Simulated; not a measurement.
Runs of the program on ZrB2. The structure is hexagonal, space group P6/mmm (No. 191). The conventional cell has a = 3.170 Å, b = 3.170 Å, c = 3.533 Å, α = 90.00°, β = 90.00°, γ = 120.00°. Zr (site symmetry 6/mmm) has 12 B at 2.54 Å as nearest neighbours. B (site symmetry -6m2) has 3 B at 1.83 Å as nearest neighbours.

```csv
task,level,potentials or basis,U,k mesh,cutoff (eV),smearing,start of the occupations,double counting,hubbard projectors,basis error allowed,gap on the mesh (eV),pressure (GPa)
single point,PBE,"all-electron LAPW, scalar-relativistic",-,7 × 7 × 6,240,fermi-dirac 0.04 eV,-,-,-,0.003 eV/atom,none,0.8
density of states,PBEsol+D4+U,"all-electron LAPW, inner shells corrected to Dirac's equation",Zr d U = 5.3 eV,-,281,gaussian 0.1 eV,auto,fll,atomic,0.001 eV/atom,none,-11.7
density of states,PBE+D3(BJ)+ATM,all-electron PAW datasets made for the crystal,-,-,300,gaussian 0.1 eV,-,-,-,-,none,-4.3
band structure,r2SCAN+D3(BJ)+U,"all-electron LAPW, scalar-relativistic",Zr d U = 4 eV,10 × 10 × 8,255,gaussian 0.01 eV,auto,fll,atomic,0.002 eV/atom,-,(a)
```

Alike in all rows: no spin polarisation; cell as given.

**Question.** Estimate the missing entries.

**Answer.** (a) -5.2.

Caveats: pairwise dispersion overbinds metals, which lowers pressure and volume (some runs); U is the effective U less J, on atomic orbitals that reach past the spheres (some runs); U without spin polarisation on a metal has little footing (some runs); the U is typed as a test and isn't derived for this compound (some runs); the k mesh is thin for a metal, which can move the energy by tens of meV per atom (some runs); the program warned that the printed levels may be off, so bands, gaps and densities of states are rough (some runs); the dispersion damping was fitted for another functional or another form of the correction (some runs).

A k mesh can miss the band edges, and the runs leave out spin-orbit coupling on Zr.

A gap of «none» marks a metal or a gap under the smearing width.

The runs don't all hold the same shells in valence.

Time and hardware: 4 timed runs behind this (inputs of 3 atoms) took 3.3 to 18 s of wall time each, on 2 threads of Arm Neoverse N1 or Arm Neoverse V1. Among them: PBE single point, 3.3 s; r2SCAN+D3(BJ)+U band structure, 18 s. Launch command of the longest: `dft run input.yaml --threads 2 --pin off --max-ram 5120MiB --backend cpu --events-out ev --progress --plain --runs-dir out`. Each time covers all that its run computed. The hosts were shared, and the program was a development build.
